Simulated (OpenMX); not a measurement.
# Pd (Fm-3m) in OpenMX: equation of state

Aim: energy against volume of Pd in PBE, for its equilibrium volume and stiffness.

Program: OpenMX 3.8.5. These are calculated values, not measurements. Logs are shortened: lines on timing, memory, paths and dates and some standing lists are left out, and cuts for length are marked.

## (1) The crystal as given

It takes space group Fm-3m (No. 225, cubic). Conventional cell: a = 3.893 Å, b = 3.893 Å, c = 3.893 Å, α = 90.00°, β = 90.00°, γ = 90.00°. Pd (site symmetry m-3m) is surrounded by 12 Pd at 2.75 Å.

## (2) Single point, PBE, 14.46 Å³/atom (volume scaled by 0.98)

Input file Pd.dat:

```
System.CurrrentDirectory             ./
System.Name                          Pd
DATA.PATH                            ./DFT_DATA13
level.of.stdout                      1
level.of.fileout                     0
Species.Number                       1
<Definition.of.Atomic.Species
  Pd  Pd7.0-s3p2d2           Pd_PBE13
Definition.of.Atomic.Species>

Atoms.Number                         1
Atoms.SpeciesAndCoordinates.Unit     FRAC
<Atoms.SpeciesAndCoordinates
    1  Pd    0.0000000000    0.0000000000    0.0000000000   8.000  8.000
Atoms.SpeciesAndCoordinates>

Atoms.UnitVectors.Unit               Ang
<Atoms.UnitVectors
     0.0000000000    1.9334358480    1.9334358480
     1.9334358480    0.0000000000    1.9334358480
     1.9334358480    1.9334358480    0.0000000000
Atoms.UnitVectors>

scf.XcType                           GGA-PBE
scf.SpinPolarization                 off
scf.ElectronicTemperature            580.226
scf.maxIter                          100
scf.EigenvalueSolver                 band
scf.Kgrid                            13 13 13
scf.Mixing.Type                      rmm-diisk
scf.Init.Mixing.Weight               0.05
scf.Min.Mixing.Weight                0.001
scf.Max.Mixing.Weight                0.3
scf.Mixing.History                   25
scf.Mixing.StartPulay                8
scf.criterion                        1.0e-8
MD.Type                              nomd
scf.Ngrid                            25 25 25
scf.energycutoff                     350.0
```

Potentials or basis: OpenMX 2013 PBE set, Pd7.0-s3p2d2, fixed grid of 25 × 25 × 25 points.

Run with:

```bash
$ openmx Pd.dat -nt 1 > Pd.std
```

Pd.out:

```text
Required cutoff energy (Ryd) for 3D-grids = 346.5643
      Used cutoff energy (Ryd) for 3D-grids = 346.5643, 346.5643, 346.5643
  Num. of grids of a-, b-, and c-axes = 25, 25, 25

  Num.Grid1.    25
  Num.Grid2.    25
  Num.Grid3.    25

  Cell_Volume =     97.547423477917 (Bohr^3)
  GridVol     =      0.006243035103 (Bohr^3)
  Cell vectors (bohr) of the grid cell (gtv)
    gtv_a =  0.000000000000,  0.146146558769,  0.146146558769
    gtv_b =  0.146146558769,  0.000000000000,  0.146146558769
    gtv_c =  0.146146558769,  0.146146558769,  0.000000000000
    |gtv_a| =  0.206682445505
    |gtv_b| =  0.206682445505
    |gtv_c| =  0.206682445505

***********************************************************

***********************************************************
                  SCF history at MD= 1
***********************************************************

   SCF=   1  NormRD=  1.000000000000  Uele= -14.828553946803
   SCF=   2  NormRD=  0.595960454218  Uele= -14.886385058740
   SCF=   3  NormRD=  0.493144766656  Uele= -14.960929223110
   SCF=   4  NormRD=  0.241496955279  Uele= -15.154278099435
   SCF=   5  NormRD=  0.126251536086  Uele= -15.252808406011
   SCF=   6  NormRD=  0.083804664985  Uele= -15.281857099953
   SCF=   7  NormRD=  0.058022588449  Uele= -15.291568633073
   SCF=   8  NormRD=  0.040280535598  Uele= -15.295554036132
   SCF=   9  NormRD=  0.002427624605  Uele= -15.299639890110
   SCF=  10  NormRD=  0.000322525507  Uele= -15.301538758924
   SCF=  11  NormRD=  0.000005240870  Uele= -15.301428235535
   SCF=  12  NormRD=  0.000001825597  Uele= -15.301432413942
   SCF=  13  NormRD=  0.000000480182  Uele= -15.301432111261
   SCF=  14  NormRD=  0.000000065147  Uele= -15.301431809020
   SCF=  15  NormRD=  0.000000004894  Uele= -15.301431765094
   SCF=  16  NormRD=  0.000000000522  Uele= -15.301431761917

***********************************************************
        Total energy (Hartree) at MD = 1
***********************************************************

  Uele.        -15.301431761917

  Ukin.         42.566239474500
  UH0.       -1773.927303481363
  UH1.           0.004347254912
  Una.         -34.630731999320
  Unl.          -8.017695689948
  Uxc0.         -7.575220696131
  Uxc1.         -7.575220696131
  Ucore.      1690.473160514360
  Uhub.          0.000000000000
  Ucs.           0.000000000000
  Uzs.           0.000000000000
  Uzo.           0.000000000000
  Uef.           0.000000000000
  UvdW           0.000000000000
  Utot.        -98.682425319121

  Note:
[... 19 lines left out ...]
  (see also PRB 72, 045121(2005) for the energy contributions)

  Chemical potential (Hartree)      -0.207333889128

***********************************************************
           Eigenvalues (Hartree) of SCF KS-eq.
***********************************************************

   Chemical Potential (Hatree) =  -0.20733388912814
   Number of States            =  15.99999999999994
   Eigenvalues
              Up-spin           Down-spin

   kloop=0
   k1=  -0.46154 k2=  -0.46154 k3=  -0.46154

    1   -2.04630237054436  -2.04630237054436
    2   -2.03306748846775  -2.03306748846775
    3   -2.03306747252758  -2.03306747252758
    4   -0.40991302715268  -0.40991302715268
    5   -0.31791266163760  -0.31791266163760
    6   -0.31791260736146  -0.31791260736146
    7   -0.21116512410353  -0.21116512410353
    8   -0.21116493221537  -0.21116493221537
    9   -0.18078110546008  -0.18078110546008
   10    0.07368880298167   0.07368880298167
   11    0.09549339088814   0.09549339088814
   12    0.76353529576628   0.76353529576628
   13    0.76353680803731   0.76353680803731
   14    1.16917483186477   1.16917483186477
   15    1.66080821135217   1.66080821135217
   [... 4 higher levels ...]

   kloop=1
   k1=  -0.46154 k2=  -0.46154 k3=  -0.38461

    1   -2.04588473174096  -2.04588473174096
    2   -2.03365060896809  -2.03365060896809
    3   -2.03346860818587  -2.03346860818587
    4   -0.40374292227148  -0.40374292227148
    5   -0.32148049298310  -0.32148049298310
    6   -0.31169558943872  -0.31169558943872
    7   -0.25144395783354  -0.25144395783354
    8   -0.20969073303061  -0.20969073303061
    9   -0.15693134333708  -0.15693134333708
   10    0.09833476205261   0.09833476205261
   11    0.13252223735591   0.13252223735591
   12    0.70093281863960   0.70093281863960
   13    0.72610622883211   0.72610622883211
   14    1.20491668001292   1.20491668001292
   15    1.32478832469311   1.32478832469311
   [... 4 higher levels ...]

   [... 1096 further k-points ...]

   kloop=1098
   k1=   0.00000 k2=  -0.00000 k3=   0.00000

    1   -2.03177508600184  -2.03177508600184
    2   -2.03166067313556  -2.03166067313556
    3   -2.03166066316300  -2.03166066316300
    4   -0.47614673353120  -0.47614673353120
    5   -0.31614973445012  -0.31614973445012
    6   -0.31548189133657  -0.31548189133657
    7   -0.31548182223291  -0.31548182223291
    8   -0.25437209273594  -0.25437209273594
    9   -0.25437203236579  -0.25437203236579
   10    0.44350144552490   0.44350144552490
   11    0.97315176075262   0.97315176075262
   12    0.97315177320506   0.97315177320506
   13    0.97347628817740   0.97347628817740
   14    1.50925284469249   1.50925284469249
   15    1.78538704369712   1.78538704369712
   [... 4 higher levels ...]

***********************************************************
                   Mulliken populations
***********************************************************

  Total spin moment (muB)   0.000000000

                    Up spin      Down spin     Sum           Diff
      1   Pd      8.000000000  8.000000000  16.000000000   0.000000000

 Sum of MulP: up   =     8.00000 down          =     8.00000
              total=    16.00000 ideal(neutral)=    16.00000

  Decomposed Mulliken populations

    1   Pd          Up spin      Down spin     Sum           Diff
            multiple
  s           0    0.286559316  0.286559316   0.573118631   0.000000000
   sum over m      0.286559316  0.286559316   0.573118631   0.000000000
  s           1   -0.016204035 -0.016204035  -0.032408070   0.000000000
   sum over m     -0.016204035 -0.016204035  -0.032408070   0.000000000
  s           2    0.001871673  0.001871673   0.003743346   0.000000000
   sum over m      0.001871673  0.001871673   0.003743346   0.000000000
   sum over m+mul  0.272226953  0.272226953   0.544453907   0.000000000
  px          0    0.996181120  0.996181120   1.992362240   0.000000000
  py          0    0.996181119  0.996181119   1.992362238   0.000000000
  pz          0    0.996181113  0.996181113   1.992362226   0.000000000
   sum over m      2.988543352  2.988543352   5.977086704   0.000000000
  px          1    0.093012951  0.093012951   0.186025901   0.000000000
  py          1    0.093012695  0.093012695   0.186025390   0.000000000
  pz          1    0.093012718  0.093012718   0.186025435   0.000000000
   sum over m      0.279038363  0.279038363   0.558076727   0.000000000
   sum over m+mul  3.267581715  3.267581715   6.535163431   0.000000000
  d3z^2-r^2   0    0.934623153  0.934623153   1.869246306   0.000000000
  dx^2-y^2    0    0.934623545  0.934623545   1.869247090   0.000000000
  dxy         0    0.881707726  0.881707726   1.763415451   0.000000000
  dxz         0    0.881708026  0.881708026   1.763416051   0.000000000
  dyz         0    0.881708370  0.881708370   1.763416741   0.000000000
   sum over m      4.514370819  4.514370819   9.028741639   0.000000000
  d3z^2-r^2   1   -0.005622756 -0.005622756  -0.011245512   0.000000000
  dx^2-y^2    1   -0.005622779 -0.005622779  -0.011245559   0.000000000
  dxy         1   -0.014311308 -0.014311308  -0.028622617   0.000000000
  dxz         1   -0.014311314 -0.014311314  -0.028622629   0.000000000
  dyz         1   -0.014311330 -0.014311330  -0.028622660   0.000000000
   sum over m     -0.054179488 -0.054179488  -0.108358976   0.000000000
   sum over m+mul  4.460191331  4.460191331   8.920382662   0.000000000

***********************************************************
       xyz-coordinates (Ang) and forces (Hartree/Bohr)
***********************************************************

<coordinates.forces
  1
    1    Pd     0.00000   0.00000   0.00000  -0.000000000000 -0.000000000000 -0.000000000000
coordinates.forces>

***********************************************************
       Fractional coordinates of the final structure
***********************************************************

     1     Pd     0.00000000000000   0.00000000000000   0.00000000000000
```

Run time: 1.8 min. Hardware: 1 thread of AMD EPYC 7R43 (Zen 3), shared host; peak memory 0.41 GiB.

What came out:

```yaml
Free_energy: -2685.3027 eV
Band_gap_on_the_k_mesh: none (metal or under the smearing width)
```

Caveat: the basis of atomic orbitals isn't converged, which shifts pressures, moduli and gaps.

## (3) Single point, PBE, 15.05 Å³/atom (volume scaled by 1.02)

Pd.dat: that of step 2 with these lines changed.

```diff
@@ -18,5 +18,5 @@
 <Atoms.UnitVectors
-     0.0000000000    1.9334358480    1.9334358480
-     1.9334358480    0.0000000000    1.9334358480
-     1.9334358480    1.9334358480    0.0000000000
+     0.0000000000    1.9593911042    1.9593911042
+     1.9593911042    0.0000000000    1.9593911042
+     1.9593911042    1.9593911042    0.0000000000
 Atoms.UnitVectors>
```

Potentials or basis: OpenMX 2013 PBE set, Pd7.0-s3p2d2, fixed grid of 25 × 25 × 25 points.

Run with:

```bash
$ openmx Pd.dat -nt 1 > Pd.std
```

Wall time 90 s (1 thread of AMD EPYC 7R43 (Zen 3), shared host); peak memory 0.4 GiB.

The run converged. Its results:

```
Free energy            : -2685.3489 eV
Band gap on the k mesh : none (metal or under the smearing width)
```

Caveat: the basis of atomic orbitals isn't converged, which shifts pressures, moduli and gaps.

## (4) Single point, PBE, 14.16 Å³/atom (volume scaled by 0.96)

Pd.dat: that of step 3 with these lines changed.

```diff
@@ -18,5 +18,5 @@
 <Atoms.UnitVectors
-     0.0000000000    1.9593911042    1.9593911042
-     1.9593911042    0.0000000000    1.9593911042
-     1.9593911042    1.9593911042    0.0000000000
+     0.0000000000    1.9201927211    1.9201927211
+     1.9201927211    0.0000000000    1.9201927211
+     1.9201927211    1.9201927211    0.0000000000
 Atoms.UnitVectors>
```

Run with:

```bash
$ openmx Pd.dat -nt 1 > Pd.std
```

It took 97 s on 1 thread of AMD EPYC 7R43 (Zen 3), shared host; peak memory 0.41 GiB.

It converged, with:

```yaml
Free_energy: -2685.2656 eV
Band_gap_on_the_k_mesh: none (metal or under the smearing width)
```

Caveat: the basis of atomic orbitals isn't converged, which shifts pressures, moduli and gaps.

## (5) Single point, PBE, 15.34 Å³/atom (volume scaled by 1.04)

Pd.dat: that of step 4 with these lines changed.

```diff
@@ -18,5 +18,5 @@
 <Atoms.UnitVectors
-     0.0000000000    1.9201927211    1.9201927211
-     1.9201927211    0.0000000000    1.9201927211
-     1.9201927211    1.9201927211    0.0000000000
+     0.0000000000    1.9721147795    1.9721147795
+     1.9721147795    0.0000000000    1.9721147795
+     1.9721147795    1.9721147795    0.0000000000
 Atoms.UnitVectors>
```

Run with:

```bash
$ openmx Pd.dat -nt 1 > Pd.std
```

Run time: 100 s. Hardware: 1 thread of AMD EPYC 7R43 (Zen 3), shared host; peak memory 0.4 GiB.

The run converged. Its results:

| Property | Result |
| --- | --- |
| Free energy | -2685.3600 eV |
| Band gap on the k mesh | none (metal or under the smearing width) |

Caveat: the basis of atomic orbitals isn't converged, which shifts pressures, moduli and gaps.

(Part 1 of 2 ends here.)
